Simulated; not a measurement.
# SnO2 (Cassiterite) (P4_2/mnm): notebook, part 3 of 3

The steps go on from the part before.

## 6. Band structure, PBE, spin-orbit coupling, no magnetisation

Contents of input.yaml:

```yaml
crystal:
  lattice:
    - [4.738, 0.0, 0.0]
    - [0.0, 4.738, 0.0]
    - [0.0, 0.0, 3.1865]
  atoms:
    - { symbol: Sn, position: [0.5, 0.5, 0.5] }
    - { symbol: Sn, position: [0.0, 0.0, 0.0] }
    - { symbol: O, position: [0.8071, 0.1929, 0.5] }
    - { symbol: O, position: [0.6929, 0.6929, 0.0] }
    - { symbol: O, position: [0.1929, 0.8071, 0.5] }
    - { symbol: O, position: [0.3071, 0.3071, 0.0] }
hamiltonian:
  xc: pbe
  pseudopotentials: { kind: paw_fr }
magnetization:
  noncollinear: true
  spin_orbit: true
kpoints:
  mp_grid: { grid: [5, 5, 6] }
  band_path:
    path:
      - [[0.0, 0.0, 0.0], [0.0, 0.5, 0.0], [0.5, 0.5, 0.0], [0.0, 0.0, 0.0], [0.0, 0.0, 0.5], [0.0, 0.5, 0.5], [0.5, 0.5, 0.5], [0.0, 0.0, 0.5]]
      - [[0.0, 0.5, 0.0], [0.0, 0.5, 0.5]]
      - [[0.5, 0.5, 0.0], [0.5, 0.5, 0.5]]
    npoints: 14
scf:
  occupations: { method: fermi_dirac, width: 0.05 }
  n_extra_bands: 15
output:
  forces: true
  stress: true
  eigenvalues: true
  fatbands: true
```

Potentials or basis: built-in PAW.

Launch:

```bash
$ dft run input.yaml --threads 2 --pin off --max-ram 5632MiB --backend cpu --events-out ev --progress --plain --runs-dir out
```

The program printed:

```text
[... 86 lines left out ...]
  k-point 2: bands = ["-11.3963", "-11.3963", "-11.3947", "-11.3947", "-11.3589", "-11.3589", "-11.0490", "-11.0490", "-10.3350", "-10.3350", "-10.3093", "-10.3093", "-10.2872", "-10.2872", "-10.0829", "-10.0829", "-9.9193", "-9.9193", "-9.9064", "-9.9064", "-8.6950", "-8.6950", "-6.6432", "-6.6432", "-6.3962", "-6.3962", "-6.3707", "-6.3707", "1.5481", "1.5481", "3.8685", "3.8685", "5.2958", "5.2958", "5.7714", "5.7714", "5.8657", "5.8657", "6.5320", "6.5320", "6.5388", "6.5388", "6.5997", "6.5997", "7.1197", "7.1197", "8.5360", "8.5360", "8.5363", "8.5363", "8.6768", "8.6768", "14.3620", "14.3620", "16.4999", "16.4999", "18.3857", "18.3857", "18.8040", "18.8040", "19.0827", "19.0827", "20.7038", "20.7038", "20.9072", "20.9072", "21.2471"]
  k-point 23: bands = ["-11.5842", "-11.5842", "-11.5226", "-11.5226", "-11.1671", "-11.1671", "-11.1016", "-11.1016", "-10.3383", "-10.3383", "-10.3243", "-10.3243", "-10.2001", "-10.2001", "-10.1281", "-10.1281", "-9.8965", "-9.8965", "-9.8759", "-9.8759", "-7.6778", "-7.6778", "-7.5260", "-7.5260", "-6.0938", "-6.0938", "-5.9884", "-5.9884", "1.6010", "1.6010", "1.7412", "1.7412", "4.5497", "4.5497", "4.5719", "4.5719", "5.8047", "5.8047", "6.9914", "6.9914", "7.0318", "7.0318", "8.0853", "8.0853", "8.4695", "8.4695", "8.4997", "8.4997", "8.6084", "8.6084", "8.6529", "8.6529", "14.6262", "14.6262", "14.7053", "14.7053", "18.1903", "18.1903", "18.5985", "18.5985", "20.3132", "20.3132", "20.5729", "20.5729", "20.8914", "20.8914", "21.0156"]
```

Run time: 2.2 min. Hardware: 2 threads of Intel Xeon at 2.50GHz (Skylake/Cascade Lake), shared host; peak memory 0.86 GiB.

What came out:

* Free energy: -14322.1005 eV
* Pressure: 11.0 GPa
* Largest force: 0.273 eV/Å
* Band gap on the k mesh: 1.29 eV, direct
* Band gap along the path: 1.29 eV, direct

Forces in eV/Å, atoms in the order of the input:
```
Sn   0.000  0.000  0.000
Sn   0.000  0.000  0.000
O   -0.193  0.193  0.000
O    0.193  0.193  0.000
O    0.193 -0.193  0.000
O   -0.193 -0.193  0.000
```

Stress tensor (GPa, compression positive):
```
10.05  0.00  0.00
 0.00 10.05  0.00
 0.00  0.00 12.98
```

Levels at the corners of the path, in eV from the valence-band top:
```csv
point,band 49,band 50,band 51,band 52,band 53,band 54,band 55,band 56
Γ,-0.76,-0.76,0.00,0.00,1.29,1.29,6.17,6.17
X,-0.63,-0.63,-0.63,-0.63,4.45,4.45,4.45,4.45
M,-0.90,-0.90,-0.90,-0.90,4.86,4.86,4.86,4.86
Γ,-0.76,-0.76,0.00,0.00,1.29,1.29,6.17,6.17
Z,-1.26,-1.26,-1.26,-1.26,6.25,6.25,6.25,6.25
R,-0.69,-0.69,-0.68,-0.68,6.52,6.52,6.53,6.53
A,-0.83,-0.83,-0.83,-0.83,4.94,4.94,4.94,4.94
Z,-1.26,-1.26,-1.26,-1.26,6.25,6.25,6.25,6.25
X,-0.63,-0.63,-0.63,-0.63,4.45,4.45,4.45,4.45
R,-0.69,-0.69,-0.68,-0.68,6.52,6.52,6.53,6.53
M,-0.90,-0.90,-0.90,-0.90,4.86,4.86,4.86,4.86
A,-0.83,-0.83,-0.83,-0.83,4.94,4.94,4.94,4.94
```

Caveat: the pressure holds a Pulay correction of +0.8 GPa for the finite cutoff.

## 7. Band structure, LDA

Edit input.yaml of step 6 so:

```diff
@@ -13,9 +13,6 @@
 hamiltonian:
-  xc: pbe
-  pseudopotentials: { kind: paw_fr }
-magnetization:
-  noncollinear: true
-  spin_orbit: true
+  xc: lda
+  pseudopotentials: { kind: paw }
 kpoints:
-  mp_grid: { grid: [5, 5, 6] }
+  mp_grid: { grid: [6, 6, 8] }
   band_path:
@@ -33,2 +30,6 @@
   eigenvalues: true
-  fatbands: true
+  fatbands: false
+  write_density: true
+  write_potential: true
+  elf: true
+  volumetric_format: npy
```

Launch:

```bash
$ dft run input.yaml --threads 2 --pin off --max-ram 5632MiB --backend cpu --events-out ev --progress --plain --runs-dir out
```

Run time: 16 s. Hardware: 2 threads of Intel Xeon at 2.50GHz (Skylake/Cascade Lake), shared host; peak memory 0.51 GiB.

The run converged. Its results:

```
Free energy             : -13980.3591 eV
Pressure                : -0.7 GPa
Largest force           : 0.155 eV/Å
Band gap on the k mesh  : 1.13 eV, direct
Band gap along the path : 1.13 eV, direct
```

Forces in eV/Å, atoms in the order of the input:
```
Sn   0.000  0.000  0.000
Sn   0.000  0.000  0.000
O   -0.110  0.110  0.000
O    0.110  0.110  0.000
O    0.110 -0.110  0.000
O   -0.110 -0.110  0.000
```

Stress tensor (GPa, compression positive):
```
-1.09  0.00  0.00
 0.00 -1.09  0.00
 0.00  0.00 -0.04
```

Levels at the corners of the path, in eV from the valence-band top:
| point | band 23 | band 24 | band 25 | band 26 | band 27 | band 28 | band 29 | band 30 |
| --- | --- | --- | --- | --- | --- | --- | --- | --- |
| Γ | -1.26 | -0.80 | -0.80 | 0.00 | 1.13 | 5.91 | 6.11 | 6.11 |
| X | -1.22 | -1.22 | -0.65 | -0.65 | 4.28 | 4.28 | 6.84 | 6.84 |
| M | -1.34 | -1.34 | -0.91 | -0.91 | 4.65 | 4.65 | 7.30 | 7.30 |
| Γ | -1.26 | -0.80 | -0.80 | 0.00 | 1.13 | 5.91 | 6.11 | 6.11 |
| Z | -1.70 | -1.70 | -1.28 | -1.28 | 6.02 | 6.02 | 9.52 | 9.52 |
| R | -1.13 | -1.13 | -0.72 | -0.72 | 6.29 | 6.29 | 7.85 | 7.85 |
| A | -1.00 | -1.00 | -0.85 | -0.85 | 4.71 | 4.71 | 8.60 | 8.60 |
| Z | -1.70 | -1.70 | -1.28 | -1.28 | 6.02 | 6.02 | 9.52 | 9.52 |
| X | -1.22 | -1.22 | -0.65 | -0.65 | 4.28 | 4.28 | 6.84 | 6.84 |
| R | -1.13 | -1.13 | -0.72 | -0.72 | 6.29 | 6.29 | 7.85 | 7.85 |
| M | -1.34 | -1.34 | -0.91 | -0.91 | 4.65 | 4.65 | 7.30 | 7.30 |
| A | -1.00 | -1.00 | -0.85 | -0.85 | 4.71 | 4.71 | 8.60 | 8.60 |

Caveat: the pressure holds a Pulay correction of +1.1 GPa for the finite cutoff; spin-orbit coupling is left out, which moves the levels of the heavy elements; the PAW data sets come from PBE, with cores solved anew for the run's functional, which leaves a small shift of forces and pressure. Expect the measured gap to be larger: semilocal functionals such as LDA lack the derivative discontinuity.

## 8. The runs side by side

| level | spin | k mesh | cutoff (eV) | gap on the mesh (eV) | pressure (GPa) | largest force (eV/Å) |
| --- | --- | --- | --- | --- | --- | --- |
| PBE | off | 6 × 6 × 8 | 420 | 1.28 | 11.1 | 0.28 |
| LDA | SOC, no magnetisation | 5 × 5 × 6 | 420 | 1.14 | -0.8 | 0.15 |
| PBEsol | off | 6 × 6 × 8 | 420 | 1.18 | 4.7 | 0.21 |
| r2SCAN | off | 6 × 6 × 8 | 500 | 1.96 | 3.3 | 0.24 |
| PBE | SOC, no magnetisation | 5 × 5 × 6 | 420 | 1.29 | 11.0 | 0.27 |
| LDA | off | 6 × 6 × 8 | 420 | 1.13 | -0.7 | 0.15 |

Alike in all rows: task band structure; potentials or basis built-in PAW; cell as given; smearing fermi-dirac 0.05 eV.

On the cell as given the gap runs from 1.13 eV (LDA) to 1.96 eV (r2SCAN). The pressure there spans -0.8 GPa (LDA) to 11.1 GPa (PBE); a positive pressure means that this level wants a larger cell, a negative one a smaller.

Caveats: spin-orbit coupling is left out, which moves the levels of the heavy elements (some runs); the PAW data sets come from PBE, with cores solved anew for the run's functional, which leaves a small shift of forces and pressure (some runs).

Total energies depend on the potentials used, so only differences within one code and one set of settings carry meaning.
